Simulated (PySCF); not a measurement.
# Cd2TeSe (P-4m2) in PySCF: density of states with PBEsol

Aim: the density of states of Cd2TeSe with PBEsol.

Program: PySCF 2.14.0. These are calculated values, not measurements. Logs are shortened: lines on timing, memory, paths and dates and some standing lists are left out, and cuts for length are marked.

## (1) The crystal as given

It takes space group P-4m2 (No. 115, tetragonal). Conventional cell: a = 4.500 Å, b = 4.500 Å, c = 6.326 Å, α = 90.00°, β = 90.00°, γ = 90.00°. Te (site symmetry -4m2) is surrounded by 4 Cd at 2.82 Å. Cd (site symmetry 2mm) has 2 Se at 2.69 Å and 2 Te at 2.82 Å as nearest neighbours. Around Se (site symmetry -4m2) lie 4 Cd at 2.69 Å.

The cell comes from a database or a generator and needn't be the stable form of this composition.

## (2) Density of states, PBEsol

Contents of run.py:

```python
import json
import numpy as np
from pyscf.pbc import gto, scf, dft, df

cell = gto.Cell()
cell.basis = {'Cd': 'DZVP-MOLOPT-SR-GTH-q12', 'Se': 'DZVP-MOLOPT-SR-GTH-q6', 'Te': 'DZVP-MOLOPT-SR-GTH-q6'}
cell.pseudo = {'Cd': 'GTH-PBE-q12', 'Se': 'GTH-PBE-q6', 'Te': 'GTH-PBE-q6'}
cell.fromfile('Cd2TeSe.cif')
cell.ke_cutoff = 78  # hartree
cell.exp_to_discard = 0.02
cell.precision = 1e-08
cell.space_group_symmetry = True
cell.symmorphic = False
cell.max_memory = 5880  # MB
cell.verbose = 4
cell.build()

res = {}
kpts = cell.make_kpts([6, 6, 4], space_group_symmetry=True, time_reversal_symmetry=True)
cell.space_group_symmetry = False  # the mesh holds the operations; no search on the supercells of the integral code
mf = dft.KRKS(cell, kpts, xc='pbesol')
mf = mf.multigrid_numint()
mf = mf.smearing(sigma=0.00183747, method='fermi')  # hartree
mf.conv_tol = 1e-07
mf.max_cycle = 60

mf.kernel()
res.update(converged=bool(mf.converged), e_tot=mf.e_tot, nelec=cell.nelectron, nao=cell.nao, mesh=list(map(int, cell.mesh)), a=cell.lattice_vectors().tolist(), coords=cell.atom_coords().tolist(),
           mo_energy=[np.real(x).tolist() for x in mf.mo_energy], mo_occ=[np.real(x).tolist() for x in mf.mo_occ])
res.update(e_free=mf.e_free, e_zero=mf.e_zero)
res.update(kpts=kpts.kpts_scaled_ibz.tolist(), weights=kpts.weights_ibz.tolist())
res['parts'] = {k: float(np.real(v)) for k, v in mf.scf_summary.items() if np.isscalar(v)}
json.dump(res, open('results.json', 'w'))
if not mf.converged:
    raise SystemExit('SCF not converged')

print('levels (eV)')
for i, kp in enumerate(res['kpts'][:40]):
    print('k %7.4f %7.4f %7.4f  ' % tuple(kp), ' '.join('%.3f' % (x * 27.211386) for x in res['mo_energy'][i][:23]))

mf = mf.to_khf()  # unfold to the whole mesh
kpts = mf.kpts
# Mulliken populations
dm, s = np.asarray(mf.make_rdm1()), np.asarray(mf.get_ovlp())
sites = cell.aoslice_by_atom()[:, 2:]
tot = np.einsum('kij,kji->i', dm, s).real / len(kpts)
res['mulliken'] = [cell.atom_charge(i) - tot[a0:a1].sum() for i, (a0, a1) in enumerate(sites)]
print('Mulliken charges', np.round(res['mulliken'], 5))

# density of states, Gaussians of 0.15 eV
e = np.asarray(mf.mo_energy).real.reshape(1, -1) * 27.211386
ef = mf.get_fermi()
ef = np.max(ef) * 27.211386
x = np.arange(-15, 10.01, 0.1) + round(ef, 1)
dos = np.exp(-((x[:, None, None] - e) / 0.15) ** 2 / 2).sum(-1).T / (0.15 * np.sqrt(2 * np.pi) * len(kpts)) * 2
res.update(dos_e=x.tolist(), dos=dos.tolist())
for a, b in zip(x[::5], dos.T[::5]):
    print('%8.2f' % a, ' '.join('%9.4f' % y for y in b))

# density on a uniform mesh
grids = dft.gen_grid.UniformGrids(cell)
grids.mesh = [25, 25, 33]
grids.build()
ni = dft.numint.KNumInt()
rho = [ni.get_rho(cell, x, grids, kpts) for x in [dm]]
np.save('rho.npy', np.reshape(rho, (-1, *grids.mesh)))
res['done'] = True
json.dump(res, open('results.json', 'w'))
```

Contents of Cd2TeSe.cif:

```cif
data_Cd2TeSe
_cell_length_a 4.49985249
_cell_length_b 4.49985249
_cell_length_c 6.32643334
_cell_angle_alpha 90.00000000
_cell_angle_beta 90.00000000
_cell_angle_gamma 90.00000000
_space_group_name_H-M_alt 'P1'
_space_group_name_Hall 'P 1'
_space_group_IT_number 1
loop_
_space_group_symop_operation_xyz
'x,y,z'
loop_
_atom_site_label
_atom_site_type_symbol
_atom_site_symmetry_multiplicity
_atom_site_Wyckoff_symbol
_atom_site_fract_x
_atom_site_fract_y
_atom_site_fract_z
_atom_site_occupancy
Te1 Te 1 a 0.0000000000 0.0000000000 0.5000000000 1
Cd1 Cd 1 a 0.0000000000 0.5000000000 0.2323151000 1
Cd2 Cd 1 a 0.5000000000 0.0000000000 0.7676849000 1
Se1 Se 1 a 0.5000000000 0.5000000000 0.0000000000 1
```

Potentials or basis: DZVP-MOLOPT-SR/GTH-PBE (potentials made for PBE).

Run with:

```
$ OMP_NUM_THREADS=4 python -u run.py > log
```

Log:

```text
Discarded 0 diffused primitive functions, 0 contracted functions
time reversal: True
k-points in IBZ                         weights
  0:  0.000000,  0.000000,  0.000000    1/144
  1:  0.000000,  0.000000,  0.500000    1/144
  2:  0.000000,  0.000000,  0.750000    2/144
  3:  0.500000, -0.000000,  0.000000    2/144
  4:  0.500000, -0.000000,  0.500000    2/144
  5:  0.500000, -0.000000,  0.750000    4/144
[... 22 lines left out ...]
 28:  0.833333,  0.833333,  0.500000    4/144
 29:  0.833333,  0.833333,  0.750000    8/144

******** <class 'pyscf.pbc.scf.smearing.SmearingKsymAdaptedKRKS'> ********
method = SmearingKsymAdaptedKRKS
initial guess = minao
damping factor = 0
level_shift factor = 0
DIIS = <class 'pyscf.scf.diis.CDIIS'>
diis_start_cycle = 1
diis_space = 8
diis_damp = 0
SCF conv_tol = 1e-07
SCF conv_tol_grad = None
SCF max_cycles = 60
direct_scf = True
direct_scf_tol = 1e-13

******** PBC SCF flags ********
N kpts (BZ) = 144
N kpts (IBZ) = 30
Exchange divergence treatment (exxdiv) = ewald
    madelung (= occupied orbital energy shift) = 0.056743748523494106
    Total energy shift due to Ewald probe charge = -1/2 * Nelec*madelung = -1.02138747342
DF object = <pyscf.pbc.df.fft.FFTDF object>
XC functionals = pbesol
small_rho_cutoff = 0
Uniform grid, mesh = [35 35 49]
Set gradient conv threshold to 0.000316228
nelec by numeric integration = 35.999999999991495
init E= -109.620686783386
    sigma = 0.00183747  Optimized mu = 0.200103848333  entropy = 0.0119975029739
nelec by numeric integration = 35.9999999869998
    Total E(T) = -109.573526767417  Free energy = -109.573548812469  E0 = -109.573537789943
cycle= 1 E= -109.573526767417  delta_E= 0.0472  |g|= 0.925  |ddm|= 17.7
    sigma = 0.00183747  Optimized mu = 0.18922981216  entropy = 0.0154597375369
nelec by numeric integration = 36.000000005801084
    Total E(T) = -109.561600682365  Free energy = -109.561629089169  E0 = -109.561614885767
cycle= 2 E= -109.561600682365  delta_E= 0.0119  |g|= 1.44  |ddm|= 6.98
    sigma = 0.00183747  Optimized mu = 0.187598761863  entropy = 0.0149739614232
nelec by numeric integration = 35.99999999819329
    Total E(T) = -109.585318969886  Free energy = -109.585346484091  E0 = -109.585332726989
cycle= 3 E= -109.585318969886  delta_E= -0.0237  |g|= 0.482  |ddm|= 4.08
    sigma = 0.00183747  Optimized mu = 0.188830138003  entropy = 0.00728775590451
nelec by numeric integration = 35.999999996903895
    Total E(T) = -109.587766025239  Free energy = -109.587779416272  E0 = -109.587772720755
cycle= 4 E= -109.587766025239  delta_E= -0.00245  |g|= 0.0515  |ddm|= 1.13
    sigma = 0.00183747  Optimized mu = 0.189482221073  entropy = 0.00907745291481
nelec by numeric integration = 35.99999999694211
    Total E(T) = -109.587802847934  Free energy = -109.587819527482  E0 = -109.587811187708
cycle= 5 E= -109.587802847934  delta_E= -3.68e-05  |g|= 0.00944  |ddm|= 0.178
    sigma = 0.00183747  Optimized mu = 0.189421680744  entropy = 0.00872234829836
nelec by numeric integration = 35.99999999690243
    Total E(T) = -109.587805073709  Free energy = -109.587821100763  E0 = -109.587813087236
cycle= 6 E= -109.587805073709  delta_E= -2.23e-06  |g|= 0.00047  |ddm|= 0.0294
    sigma = 0.00183747  Optimized mu = 0.189418899786  entropy = 0.00873375063773
nelec by numeric integration = 35.999999996904776
    Total E(T) = -109.587805055492  Free energy = -109.587821103497  E0 = -109.587813079495
cycle= 7 E= -109.587805055492  delta_E= 1.82e-08  |g|= 0.000202  |ddm|= 0.00176
    sigma = 0.00183747  Optimized mu = 0.189419855098  entropy = 0.00874128861495
nelec by numeric integration = 35.99999999690591
    Total E(T) = -109.587805040614  Free energy = -109.587821102469  E0 = -109.587813071542
Extra cycle  E= -109.587805040614  delta_E= 1.49e-08  |g|= 0.000372  |ddm|= 0.00144
converged SCF energy = -109.587805040614
levels (eV)
k  0.0000  0.0000  0.0000   -7.464 -5.715 -3.066 -3.066 -3.060 -2.900 -2.867 -2.867 -2.770 -2.769 -2.719 -2.370 0.773 2.995 2.995 4.892 4.961 4.961 5.285 7.734 7.960 10.071 10.086
k  0.0000  0.0000  0.5000   -7.436 -5.741 -2.994 -2.994 -2.952 -2.952 -2.911 -2.909 -2.782 -2.754 -2.734 -2.733 2.055 2.471 3.481 3.481 4.211 4.211 7.842 8.040 8.485 8.645 11.586
k  0.0000  0.0000  0.7500   -7.450 -5.728 -3.042 -3.042 -3.019 -2.898 -2.898 -2.891 -2.778 -2.763 -2.724 -2.537 1.211 3.180 3.180 3.586 4.637 4.637 6.682 7.934 8.150 9.465 10.615
k  0.5000 -0.0000  0.0000   -7.336 -5.597 -2.989 -2.982 -2.956 -2.952 -2.779 -2.778 -2.774 -2.763 -2.566 -2.536 1.223 1.290 2.835 2.841 3.732 4.489 7.938 8.594 9.888 10.282 10.956
k  0.5000 -0.0000  0.5000   -7.331 -5.591 -3.006 -3.001 -2.982 -2.974 -2.758 -2.752 -2.750 -2.744 -2.505 -2.433 0.433 0.659 3.755 4.122 4.188 4.536 6.472 7.282 10.463 10.615 10.625
k  0.5000 -0.0000  0.7500   -7.333 -5.594 -2.998 -2.992 -2.970 -2.964 -2.766 -2.763 -2.761 -2.753 -2.537 -2.488 0.759 0.920 3.468 3.538 3.743 4.513 7.212 7.939 10.112 10.323 10.781
[... 22 lines left out ...]
k  0.8333  0.8333  0.5000   -7.386 -5.669 -3.005 -2.994 -2.967 -2.961 -2.814 -2.813 -2.764 -2.752 -2.666 -2.666 1.450 1.821 2.996 3.444 4.031 4.377 7.984 8.279 9.649 9.825 10.593
k  0.8333  0.8333  0.7500   -7.394 -5.663 -3.026 -3.013 -2.937 -2.926 -2.903 -2.823 -2.778 -2.756 -2.739 -2.428 1.040 2.425 2.768 3.316 4.012 4.604 7.311 8.873 9.179 9.773 10.672
Mulliken charges [ 0.32109  0.05241  0.05241 -0.4259 ]
  -10.00    0.0000
   -9.50    0.0000
   -9.00    0.0000
   -8.50    0.0000
   -8.00    0.0009
   -7.50    2.9997
[... 43 lines left out ...]
   14.50    1.7401
   15.00    2.4469
```

Wall time 78 s (4 threads of Intel Xeon at 2.50GHz (Skylake/Cascade Lake), shared host); peak memory 2.1 GiB.

Results:

- Free energy: -2982.0365 eV
- Band gap on the k mesh: 0.32 eV, direct
- Mulliken charges: Te +0.32; Cd +0.05; Se -0.43 e

States per cell in windows of 0.5 eV (zero at the valence-band top; states under -8 eV left out):
```
from (eV)  total
     -8.0  14.56
     -7.5   2.76
     -7.0   0.04
     -6.5   0.00
     -6.0   0.00
     -5.5   0.00
     -5.0   0.04
     -4.5   1.61
     -4.0   1.24
     -3.5   0.54
     -3.0   0.55
     -2.5   1.71
     -2.0   2.12
     -1.5   2.00
     -1.0   1.39
     -0.5   0.75
      0.0   0.06
      0.5   0.00
      1.0   0.05
      1.5   0.26
      2.0   0.44
      2.5   0.92
      3.0   1.53
      3.5   1.21
      4.0   0.99
      4.5   1.25
      5.0   1.34
      5.5   1.81
      6.0   1.93
      6.5   1.24
      7.0   1.11
      7.5   1.01
```

Caveat: Mulliken charges move with the basis; spin-orbit coupling is left out, which moves the levels of the heavy elements; the basis of atomic orbitals isn't converged, which shifts pressures, moduli and gaps.
